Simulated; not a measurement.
## InBi under changes of volume

One of the cells (29.752 Å³/atom); the others are scaled copies at fixed shape and fractional positions:

```
Bi In
1.0
     4.95890    0.00000    0.00000
     0.00000    4.95890    0.00000
     0.00000    0.00000    4.83960
Bi In
2 2
Direct
  0.50000 0.00000 0.60820
  0.00000 0.50000 0.39180
  0.50000 0.50000 0.00000
  0.00000 0.00000 0.00000
```

- Program: an electronic-structure code
- Functional: PBEsol
- Potentials or basis: built-in PAW
- Cutoff: 420 eV (not typed: the program's choice for these potentials)
- k mesh: 6 × 6 × 6
- Occupations: fermi-dirac, width 0.05 eV
- Spin: no spin polarisation

| volume (Å³/atom) | energy over the lowest point (meV/atom) | pressure (GPa) | largest force (eV/Å) |
| --- | --- | --- | --- |
| 27.967 | 9.51 | 2.5 | 0.230 |
| 28.562 | ? | ? | ? |
| 29.157 | 0.00 | 0.2 | 0.087 |
| 29.752 | 1.34 | -0.8 | 0.024 |
| 30.347 | 6.13 | -1.7 | 0.034 |
| 30.942 | 13.99 | -2.5 | 0.086 |
| 31.537 | 24.57 | -3.2 | 0.134 |

**Question.** What does the run at 28.562 Å³/atom give?

**Answer.** Energy over the lowest point 2.55 meV/atom; pressure 1.3 GPa; largest force 0.155 eV/Å.

Worked out: A Birch-Murnaghan fit of order 3 (a polynomial in V^(-2/3)) to the other rows has its minimum at 29.24 Å³/atom with B0 = V·E''(V) = 51 GPa and B' = 4.9 at fixed shape and positions, which overstates the stiffness. It gives 2.56 meV/atom at 28.562 Å³/atom, against the run's 2.55, and -dE/dV = 1.3 GPa, against 1.3.

Energies are extrapolated to zero smearing.

Caveats: the PAW data sets come from PBE, with cores solved anew for the run's functional, which leaves a small shift of forces and pressure.

Time and hardware: 7 timed runs behind this (PBEsol single point; inputs of 4 atoms) took 2.8 to 4.2 s of wall time each (median 3.6 s), on 2 threads of Intel Xeon 6975P-C (Granite Rapids). Launch command: `dft run input.yaml --threads 2 --pin off --max-ram 5632MiB --backend cpu --events-out ev --progress --plain --runs-dir out`. The hosts were shared with other jobs. The program was a development build.
